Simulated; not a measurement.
A 5-atom cell of K3OCl (Pm-3m) from a materials database, relaxed with r2SCAN. The symmetry is Pm-3m (No. 221, cubic); a = 5.138 Å in the conventional setting, 27.13 Å³ an atom. Around K lie 2 O at 2.57 Å and 4 Cl at 3.63–3.64 Å; around Cl lie 12 K at 3.63–3.64 Å; around O lie 6 K at 2.57 Å.

The axes x, y and z are those of this cell:
```xyz
5
Lattice="5.1381 0.0000 0.0205 0.0000 5.1382 0.0000 -0.0204 0.0000 5.1382" Properties=species:S:1:pos:R:3 pbc="T T T"
K     0.0623    0.0000    2.5696
K     0.0528    2.5691    5.1390
K     2.6433    0.0000    0.0099
Cl    2.6356    2.5691    2.5793
O     0.0747    0.0000    0.0005
```

Unstrained: The PBE gap is direct at Γ: 1.033 eV. The r2SCAN gap is direct at Γ: 1.426 eV. HSE06 gives a direct gap of 2.249 eV at Γ. Meshes: PBE 6×6×6, r2SCAN 6×6×6, HSE06 4×4×4. Strains are changes of length per length. After each strain the atoms were relaxed again with r2SCAN in this cell and within any symmetry left, so distortions that break it or need a larger cell weren't tested; points keep the names that they have in the unstrained zone. (Simulation; spin polarisation is off.)

(1) Estimate what isotropic -3.34 % on every length does to the gap.

(2) Apply isotropic +0.66 % on every length. How far does the gap move, against the unstrained cell?

(3) One strain changed the r2SCAN stress by xx +0.62, yy +0.62, zz 0.00 GPa (compression positive) and the gap by -0.003 eV (PBE), -0.001 eV (r2SCAN), +0.009 eV (HSE06). Which kind of strain was it, and roughly how large?

Results:

(1) PBE: the gap goes from 1.033 to 1.140 eV (+0.107 eV). r2SCAN: the gap goes from 1.426 to 1.549 eV (+0.123 eV). HSE06: the gap goes from 2.249 to 2.411 eV (+0.162 eV). The r2SCAN energy rises by 22.0 meV an atom.

(2) PBE: the gap goes from 1.033 to 1.013 eV (-0.020 eV). r2SCAN: the gap goes from 1.426 to 1.403 eV (-0.023 eV). HSE06: the gap goes from 2.249 to 2.219 eV (-0.030 eV). The r2SCAN energy rises by 0.7 meV an atom.

(3) Epitaxial -0.98 % in the xy plane, free normal strain +0.28 %. The pattern of the stress gives the kind; the size needs the stiffness, so it is an estimate.

The meshes of the hybrids are coarse, so their gaps aren't converged to the digits shown.

Wall-clock times with 5 atoms in the input: PBE single point (4 runs), 3.2 to 3.4 s each; r2SCAN single point (4 runs), 6.7 to 7.7 s each; HSE06 single point (4 runs), 41 to 50 s each. They ran on 4 threads of Intel Xeon 6975P-C (Granite Rapids). Launch command: `dft run input.yaml --threads 4 --pin off --max-ram 4608MiB --backend cpu --events-out ev --progress --plain --runs-dir out`. Each time covers all that its run computed. The hosts were shared, so the times are rough. The program was a development build.
